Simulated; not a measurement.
# SiC (F-43m): a vacancy on Si, part 3 of 4

Aim: put a vacancy on Si into a supercell of SiC (F-43m) with 32 atoms, relax the atoms and find what it costs and how the neighbours respond, in several charge states.

DFT PBEsol, scalar-relativistic, plane waves, PAW. The steps go on from the part before.

## (9) More of the same log: V_Si, charge -1, atoms relaxed at the host's cell

Output, continued:

```text
Per-site moments (μB) at R_I (Å): [(0.0009276140924819793, 0.7582736403653604), (0.007953884428564258, 0.7756017081174997), (0.007954591427719464, 0.7756285859401754), (0.0009260044259567402, 0.7582451452473314), (0.0009241911716835227, 0.7582063068292785), (0.0009265037398846578, 0.7582868695784654), (0.0009311747863046563, 0.7582362789948779), (0.0009265193219005218, 0.7582541997551819), (0.0009279584560038763, 0.7582781240042765), (0.0009343543329032491, 0.7582506095748971), (0.0009294234309208091, 0.7583059213381811), (0.007954155572159415, 0.7755819006640812), (0.0009282276346863216, 0.7582234318303706), (0.0009282278616876151, 0.7583465974345228), (0.0009264977112658136, 0.7582149160133499), (0.3263299963470181, 0.7582063068292785), (0.030491829140351073, 0.7756285859401754), (0.030486386758542348, 0.7756440535829059), (0.030484677722839453, 0.7756449063599332), (0.03049646802475288, 0.7756346843603977), (0.0305127373073322, 0.7756090797709897), (0.03049240389791558, 0.7756322457808396), (0.03047894332174624, 0.7756613775159683), (0.030508509127564195, 0.7756398035944301), (0.32623247741678324, 0.7582362789948779), (0.03048988435503637, 0.7756354139116266), (0.32620510132267416, 0.7582506095748971), (0.030498125564563536, 0.7755819006640812), (0.03050071018373909, 0.775631493019031), (0.030494779594524152, 0.7756017081174997), (0.3263810623335833, 0.7582149160133499)]
Free energy (F): -13260.417291 eV
Harris-Foulkes:  -13260.417291 eV  (|F-HF|=7.28e-10)
Internal energy: -13260.417291 eV  (E = F + TS)
E sigma→0 (E₀):  -13260.417291 eV
Fermi energy:    9.404183 eV
--- Per-component energies (eV) ---
  E_band       = 366.859070
  E_kinetic    = 2128.365770
  E_local      = -1840.248774  (includes V_loc(G=0)·N_el)
  E_nonlocal   = 813.871317
  E_hartree    = 558.216626
  E_xc         = -1623.897267
  E_vxc        = -1705.153312  (∫ρ·V_xc dr)
  E_paw        = -9010.818417  (= ΣΔE_a)
  E_vpaw       = -146.408304  (= ΣTr[D̂ρ^β])
  E_aug_tail   = 0.000186  (compensation charges beyond the density's cutoff)
  E_ewald      = -4286.717748
  E_core_change = 0.811018  (= ΣΔE_core)
  E_smearing   = -0.000000  (= −TS)
  E_closure    = -0.000000  (closes the sum)
  E_deformation_potential = -17.326962  (in the stress; not in F)
  Σ components = -13260.417291   (vs F -13260.417291, Δ=0.00e0)
--- Forces (eV/Å), atoms counted from 1 ---
  atom   1  Si    -0.00496121    -0.00429174    -0.01020600
  atom   2  Si    -0.00061747    -0.00053464     0.00096390
  atom   3  Si    -0.00062074     0.00032674    -0.00040338
  atom   4  Si     0.00464899     0.00878859    -0.00479963
  atom   5  Si    -0.00983666    -0.00347137    -0.00278889
  atom   6  Si     0.00569538    -0.00902466     0.00708773
  atom   7  Si     0.00932796    -0.00370226     0.00351409
  atom   8  Si     0.00455939     0.00660957    -0.00951618
  atom   9  Si    -0.00484776     0.00977369     0.00467932
  atom  10  Si     0.00998692     0.00432431    -0.00480360
  atom  11  Si    -0.00410331     0.00530036     0.01169542
  atom  12  Si     0.00180429    -0.00054127    -0.00046735
  atom  13  Si     0.00461265    -0.00489432     0.00795182
  atom  14  Si    -0.00530843    -0.01188246    -0.00656357
  atom  15  Si    -0.00948405     0.00493820     0.00510058
  atom  16  C     -0.00973171     0.00731422     0.00869755
  atom  17  C     -0.00289705    -0.00285715    -0.00353905
  atom  18  C      0.00015809    -0.00150180    -0.00087948
  atom  19  C      0.00018276    -0.00164683    -0.00161148
  atom  20  C     -0.00175428     0.00163515     0.00293237
  atom  21  C      0.00162646     0.00045384     0.00001517
  atom  22  C      0.00077664    -0.00108259    -0.00052430
  atom  23  C      0.00062015     0.00377962     0.00079324
  atom  24  C      0.00042240     0.00094630    -0.00041004
  atom  25  C      0.01216145     0.01028767    -0.01103692
  atom  26  C     -0.00154828     0.00128339     0.00365358
  atom  27  C      0.01518977    -0.01099804     0.01241146
  atom  28  C     -0.00216684    -0.00179425    -0.00062630
  atom  29  C     -0.00067821     0.00279441     0.00128909
  atom  30  C     -0.00216040    -0.00305616    -0.00380505
  atom  31  C     -0.01105387    -0.00726606    -0.00880350
  max |Σ_I F_I| component: 1.05e-5 eV/Å
--- Charged-cell corrections in eV (Makov–Payne, q = -1.000 e, ε = 10.436) ---
  F (periodic)     = -13260.417291  (uncorrected; the corrections below are reported, never added to it)
  E_corr1          = +0.288135  (monopole, q²α_M/2εL)
  F Makov-Payne    = -13260.129156  (F + E_corr1; no measured alignment; for a localised charge, not one spread in a band: unchecked)
  no potential alignment in this run, which stands beside a crystal: run the host's input off dft write-host-input, and read the two finished runs by dft place-levels (neither reads a slab, a wire or a sheet, whose cell leaves a vacuum)
--- Band table (eV; the first three rows and the last of 8) ---
  k-point 0 ↑: bands = ["-5.5590", "-5.5588", "-5.5586", "-5.0321", "-2.8313", "-2.8312", "-2.8309", "-2.7839", "-2.7838", "-2.7835", "-2.7695", "-2.7694", "-2.4767", "-2.4764", "-2.4762", "-1.6351", "1.5508", "1.5510", "1.5511", "1.5729", "1.5730", "1.5731", "1.5991", "1.5991", "2.0389", "2.0390", "2.0392", "3.2916", "4.3844", "4.4325", "4.4326", "4.4327", "4.6196", "4.6198", "4.6199", "4.7132", "4.7133", "4.7135", "4.9268", "4.9270", "5.2180", "5.2181", "5.2183", "6.2390", "6.2393", "6.2395", "6.3384", "6.3385", "6.3608", "6.4634", "6.4634", "6.4636", "7.1851", "7.2741", "7.2742", "7.2744", "8.0116", "8.0117", "8.0486", "8.0488", "8.0488", "9.1642", "9.1643", "9.1645", "12.3345", "12.3346", "12.3347", "12.3615", "12.3615", "12.3616", "12.6940", "12.6943", "13.1380", "13.1716", "13.1720", "13.1723", "14.8739", "14.8740", "14.8743", "15.2012", "16.5058", "16.5059", "16.5060", "16.5342", "16.5343", "16.5345", "16.6566", "16.6566", "16.8103", "16.8107", "16.8109", "16.9433", "16.9436", "16.9440"]
  k-point 1 ↑: bands = ["-6.2405", "-4.8026", "-4.7610", "-4.7608", "-4.3405", "-3.5068", "-3.3713", "-3.3711", "-3.3054", "-2.8204", "-2.2847", "-2.2162", "-2.2160", "-1.6290", "-1.4449", "-1.4448", "1.0324", "1.1988", "1.2101", "1.2103", "1.3398", "1.4679", "1.7608", "1.9849", "1.9852", "2.6904", "3.3871", "3.3926", "3.5101", "3.5103", "3.8826", "4.1402", "4.3596", "4.3598", "4.6026", "4.6922", "4.8328", "4.8329", "5.3916", "5.7591", "5.7592", "5.7762", "5.7892", "5.8710", "5.8712", "6.0319", "6.0321", "6.0363", "6.1587", "6.6583", "6.6585", "6.7601", "7.4310", "7.4312", "7.4313", "7.4532", "7.4738", "7.6868", "7.8517", "7.8519", "7.8741", "8.6276", "9.0760", "9.0764", "11.0526", "11.9358", "11.9359", "13.5984", "13.8066", "13.8344", "13.8509", "13.8512", "14.0372", "14.0792", "14.3781", "14.3784", "14.6520", "14.6523", "14.7743", "14.8875", "14.9571", "15.2626", "15.5134", "15.8466", "16.0388", "16.0390", "16.1245", "16.2305", "16.3361", "16.3364", "16.3420", "16.5816", "16.8564", "16.8569"]
  k-point 2 ↑: bands = ["-6.2405", "-4.8026", "-4.7610", "-4.7608", "-4.3405", "-3.5067", "-3.3713", "-3.3712", "-3.3055", "-2.8204", "-2.2847", "-2.2162", "-2.2160", "-1.6290", "-1.4450", "-1.4448", "1.0324", "1.1987", "1.2102", "1.2103", "1.3397", "1.4679", "1.7608", "1.9850", "1.9851", "2.6905", "3.3871", "3.3925", "3.5101", "3.5103", "3.8826", "4.1402", "4.3596", "4.3597", "4.6026", "4.6922", "4.8329", "4.8330", "5.3916", "5.7591", "5.7592", "5.7761", "5.7892", "5.8710", "5.8711", "6.0319", "6.0321", "6.0363", "6.1588", "6.6583", "6.6585", "6.7602", "7.4310", "7.4312", "7.4313", "7.4532", "7.4738", "7.6867", "7.8517", "7.8518", "7.8741", "8.6275", "9.0761", "9.0764", "11.0526", "11.9358", "11.9359", "13.5983", "13.8066", "13.8343", "13.8510", "13.8512", "14.0371", "14.0792", "14.3781", "14.3783", "14.6520", "14.6521", "14.7744", "14.8875", "14.9573", "15.2625", "15.5132", "15.8468", "16.0388", "16.0390", "16.1245", "16.2304", "16.3362", "16.3365", "16.3421", "16.5817", "16.8566", "16.8569"]
  k-point 3 ↓: bands = ["-6.1516", "-4.7568", "-4.6462", "-4.6457", "-4.2378", "-3.3966", "-3.2618", "-3.2617", "-3.1989", "-2.5122", "-2.2344", "-2.0864", "-2.0860", "-1.2483", "-1.1995", "-1.1994", "1.0923", "1.2626", "1.2824", "1.2825", "1.4427", "1.5365", "1.8170", "2.0855", "2.0858", "2.8148", "3.4537", "3.5359", "3.6200", "3.6201", "4.0215", "4.1999", "4.4571", "4.4572", "4.7484", "4.7851", "4.9345", "4.9348", "5.6173", "5.8171", "5.8172", "5.8247", "5.8890", "5.9882", "5.9883", "6.1391", "6.1609", "6.1611", "6.2865", "6.8373", "6.8374", "7.0277", "7.4774", "7.5398", "7.5400", "7.5740", "7.5764", "7.8375", "7.9585", "7.9585", "8.5434", "9.6442", "10.0202", "10.0205", "11.1228", "12.0443", "12.0446", "13.6491", "13.8560", "13.9122", "13.9585", "13.9587", "14.0770", "14.1605", "14.4519", "14.4520", "14.7214", "14.7216", "14.8497", "15.0208", "15.0284", "15.3443", "15.7060", "15.9433", "16.1246", "16.1248", "16.2177", "16.3648", "16.3650", "16.4128", "16.4133", "16.6094", "16.9337", "16.9339"]
--- Relaxed structure (4 steps of the walk, 4 accepted, 0 SCFs on fresh bases) ---
  F+E_penalty+E_count = -13260.41729081 eV   max|allowed force component| = 1.519e-2 eV/Å
  atoms:
    - { symbol: Si, position: [0.4981163519875238, 0.24960963750894494, 7.982689459173908e-5] }
    - { symbol: Si, position: [0.7502232090031247, -0.0003879731875248149, 9.4912171881123e-5] }
    - { symbol: Si, position: [0.7501976918403199, 0.4996013246964564, 0.5000740173958355] }
    - { symbol: Si, position: [0.00022963404692485923, 0.4996028458602939, 0.247980898437667] }
    - { symbol: Si, position: [0.2502126807796821, 0.2495958308659173, 0.24798627556770775] }
    - { symbol: Si, position: [0.5001991363466536, -0.0025121054881220017, 0.25006718231192315] }
    - { symbol: Si, position: [0.7480810305735192, 0.7495780184957188, 0.2500588331471684] }
    - { symbol: Si, position: [0.00020488587510703038, 0.7474835386647936, 6.424194590276544e-5] }
    - { symbol: Si, position: [0.4981102370830246, 0.4996071610283259, 0.7501112170081324] }
    - { symbol: Si, position: [0.7523264547916407, 0.2516939491232072, 0.7521733119892586] }
    - { symbol: Si, position: [0.0023201709104049145, 0.2517331593941548, 0.5022244070102275] }
    - { symbol: Si, position: [0.25020256365579313, -0.0003861868725612422, 0.5000945114410471] }
    - { symbol: Si, position: [0.5001850806402497, 0.7495820731932828, 0.49798209760166123] }
    - { symbol: Si, position: [0.0023073941281623878, 0.0017180190144059915, 0.7521953301505773] }
    - { symbol: Si, position: [0.2502066442241242, 0.7475108589247199, 0.750075971799403] }
    - { symbol: C, position: [0.250217195671914, 0.4995797985963115, 0.2698163947510557] }
    - { symbol: C, position: [0.5012159617230499, 0.2500515234490984, 0.25108628833210644] }
    - { symbol: C, position: [0.7507423832870493, 0.00012904462218915613, 0.24961845619475936] }
    - { symbol: C, position: [0.7496760027126235, 0.49958404155126235, 0.7490727894800444] }
    - { symbol: C, position: [-0.0008006059502351648, 0.4996155838005207, 0.49953958849225727] }
    - { symbol: C, position: [0.2502076777113862, 0.2486113320360372, 0.4995812083297553] }
    - { symbol: C, position: [0.49971326207983896, 0.00011284115676835885, 0.5006044445931236] }
    - { symbol: C, position: [0.7507082092009074, 0.7491272096932595, 0.5005899922152003] }
    - { symbol: C, position: [0.000690112304078061, 0.750606714498714, 0.2510836374904402] }
    - { symbol: C, position: [0.5198630899146484, 0.4995975863155006, 9.34910482041501e-5] }
    - { symbol: C, position: [0.7497090115258267, 0.2486068249533736, 6.729724104237444e-5] }
    - { symbol: C, position: [-0.019398747331126037, 0.2300080114932163, 0.7304893627908319] }
    - { symbol: C, position: [0.2502109594430716, 0.9990741427322531, 0.7490755507527845] }
    - { symbol: C, position: [0.5012172735854012, 0.7506200463946465, 0.7505705350976883] }
    - { symbol: C, position: [-0.0008037348215917877, -0.0009566378267173398, 8.939380249000784e-5] }
    - { symbol: C, position: [0.2501972561569032, 0.7693129088115531, 5.0411715232234755e-5] }
--- Löwdin populations: 31 sites ---
  site symbol       q [e]    m [muB]
     0     Si      2.9769    -0.0142
     1     Si      2.9794     0.0143
     2     Si      2.9794     0.0143
     3     Si      2.9768    -0.0142
     4     Si      2.9769    -0.0142
     5     Si      2.9769    -0.0142
     6     Si      2.9769    -0.0142
     7     Si      2.9768    -0.0142
     8     Si      2.9769    -0.0142
     9     Si      2.9769    -0.0141
    10     Si      2.9770    -0.0142
    11     Si      2.9793     0.0143
    12     Si      2.9768    -0.0142
    13     Si      2.9770    -0.0142
    14     Si      2.9768    -0.0142
    15      C      4.8342     0.6159
    16      C      4.9741     0.0490
    17      C      4.9741     0.0490
    18      C      4.9741     0.0490
    19      C      4.9741     0.0490
    20      C      4.9741     0.0491
    21      C      4.9741     0.0490
    22      C      4.9741     0.0490
    23      C      4.9741     0.0491
    24      C      4.8342     0.6157
    25      C      4.9741     0.0490
    26      C      4.8341     0.6156
    27      C      4.9741     0.0490
    28      C      4.9741     0.0490
    29      C      4.9741     0.0490
    30      C      4.8341     0.6160
  spilling = 0.010510 (of n_electrons = 125.000000)
```

Wall time 9.3 s (8 threads of INTEL XEON PLATINUM 8581C at 2.30GHz (Emerald Rapids), shared host); peak memory 1.5 GiB.

The steps of the relaxation:

```csv
step,energy from step 1 (eV/cell),largest force component (eV/Å)
1,0.0000,0.4675
2,-0.0391,0.2747
3,-0.0489,0.0152
4,-0.0489,0.0152
```

Step 1 is the start. Step 4 solves the same geometry again.

The atom that moved most is C16, by 0.03 Å.

Result: free energy -13260.417 eV, gap on the mesh 0.48 eV, cell moment 3.00 μB.

## (10) Charge -4, atoms relaxed

Input file input.yaml:

```yaml
crystal:
  lattice:
    - [4.3567947568, 4.3567947568, -4.3567947568]
    - [-4.3567947568, -4.3567947568, -4.3567947568]
    - [-4.3567947568, 4.3567947568, 4.3567947568]
  atoms:
    - { symbol: Si, position: [0.498116352, 0.2496096375, 7.98269e-05] }
    - { symbol: Si, position: [0.750223209, -0.0003879732, 9.49122e-05] }
    - { symbol: Si, position: [0.7501976918, 0.4996013247, 0.5000740174] }
    - { symbol: Si, position: [0.000229634, 0.4996028459, 0.2479808984] }
    - { symbol: Si, position: [0.2502126808, 0.2495958309, 0.2479862756] }
    - { symbol: Si, position: [0.5001991363, -0.0025121055, 0.2500671823] }
    - { symbol: Si, position: [0.7480810306, 0.7495780185, 0.2500588331] }
    - { symbol: Si, position: [0.0002048859, 0.7474835387, 6.42419e-05] }
    - { symbol: Si, position: [0.4981102371, 0.499607161, 0.750111217] }
    - { symbol: Si, position: [0.7523264548, 0.2516939491, 0.752173312] }
    - { symbol: Si, position: [0.0023201709, 0.2517331594, 0.502224407] }
    - { symbol: Si, position: [0.2502025637, -0.0003861869, 0.5000945114] }
    - { symbol: Si, position: [0.5001850806, 0.7495820732, 0.4979820976] }
    - { symbol: Si, position: [0.0023073941, 0.001718019, 0.7521953302] }
    - { symbol: Si, position: [0.2502066442, 0.7475108589, 0.7500759718] }
    - { symbol: C, position: [0.250817394, 0.4968605509, 0.2700362121], spin: 0.5 }
    - { symbol: C, position: [0.5012159617, 0.2500515234, 0.2510862883] }
    - { symbol: C, position: [0.7507423833, 0.0001290446, 0.2496184562] }
    - { symbol: C, position: [0.7496760027, 0.4995840416, 0.7490727895] }
    - { symbol: C, position: [-0.000800606, 0.4996155838, 0.4995395885] }
    - { symbol: C, position: [0.2502076777, 0.248611332, 0.4995812083] }
    - { symbol: C, position: [0.4997132621, 0.0001128412, 0.5006044446] }
    - { symbol: C, position: [0.7507082092, 0.7491272097, 0.5005899922] }
    - { symbol: C, position: [0.0006901123, 0.7506067145, 0.2510836375] }
    - { symbol: C, position: [0.5197276498, 0.4990448764, 0.0012248434], spin: 0.5 }
    - { symbol: C, position: [0.7497090115, 0.248606825, 6.72972e-05] }
    - { symbol: C, position: [-0.017526929, 0.2315244271, 0.7317850227], spin: 0.5 }
    - { symbol: C, position: [0.2502109594, 0.9990741427, 0.7490755508] }
    - { symbol: C, position: [0.5012172736, 0.7506200464, 0.7505705351] }
    - { symbol: C, position: [-0.0008037348, -0.0009566378, 8.93938e-05] }
    - { symbol: C, position: [0.2493580195, 0.7682325563, -0.0019752155], spin: 0.5 }
  host:
    lattice:
      - [0.0, 2.1783973784, 2.1783973784]
      - [2.1783973784, 0.0, 2.1783973784]
      - [2.1783973784, 2.1783973784, 0.0]
    atoms:
      - { symbol: Si, position: [0.25, 0.25, 0.25] }
      - { symbol: C, position: [0.0, 0.0, 0.0] }
total_charge: -4
basis:
  ecutwfc: 420
  xc_grid: 2
kpoints:
  mp_grid: { grid: [2, 2, 2], shift: [0.5, 0.5, 0.5] }
hamiltonian:
  xc: pbesol
scf:
  occupations: { method: gaussian, width: 0.02 }
  lower_state_search: "off"
output:
  forces: true
  stress: false
  eigenvalues: true
  populations: true
  charged_corrections:
    defect_position: [0.25, 0.5, 0.0]
    epsilon: [[10.4361, 0.0, 0.0], [0.0, 10.4361, 0.0], [0.0, 0.0, 10.4361]]
  write_density: true
  write_potential: true
  elf: true
  volumetric_format: npy
magnetization:
  spin_polarized: true
relax:
  adjacent_minimum: "off"
  f_tol: 0.03
  max_steps: 40
```

Started as:

```sh
dft run input.yaml --threads 8 --pin off --max-ram 16384MiB --backend cpu --events-out ev --progress --plain --runs-dir out
```

Log, cut to the lines that bear on the results:

```text
Warning: RAYON_NUM_THREADS=8 ignored (pool sized by the plan → 8); use --threads N
[...]
[... 4 set-up lines as earlier in the session ...]
[...]
Crystal: 31 atoms, lattice volume = 330.797 Å³
Basis set: ecut = 420 eV, 6531 PW (Γ), exchange–correlation on 108×108×108 points (8 copies of the dense FFT grid, shifted against one another)
[...]
WARN: the starting moments were not kept: the SCF closed with an absolute magnetisation of 1.5e-4 μB, where they sum to 2 μB in size (4 sites). That is at most 0.1 of that sum. Measured as dr2_m measures the in/out step, that magnetisation stands 5.3e-10 eV from none, at or under the [...]
relax step   3: F+E_penalty+E_count = -13230.97307744 eV  Δ(F+E_penalty+E_count) = -1.229e-1 eV  max|allowed force component| = 2.949e-2 eV/Å  Δτ_max = 0.0267 Å  (5 SCF iters, dr2 threshold 2.43e-5 eV, accepted)
[...]
SCF iter   1: F=—  HF=-13230.973078 eV  |F-HF|=—  |Δ(HF+E_count)|=         —  Δρ=1.54e-5 (↑1.51e-5 ↓1.54e-5)  dr2=3.65e-6  dr2_m=7.31e-9  M=0.000 μB ∫|m|=0.000 μB  β_m=0.30  ethr=2.86e-9  ⟨swp⟩=1.0  Hψ=1840  notcnv=0
[...]
spin=Collinear: Resta preconditioning applied to the charge; magnetization (m = ρ↑ − ρ↓) channel mixes plain (no charge-response kernel on spin).
```

(Part 3 of 4 ends here.)
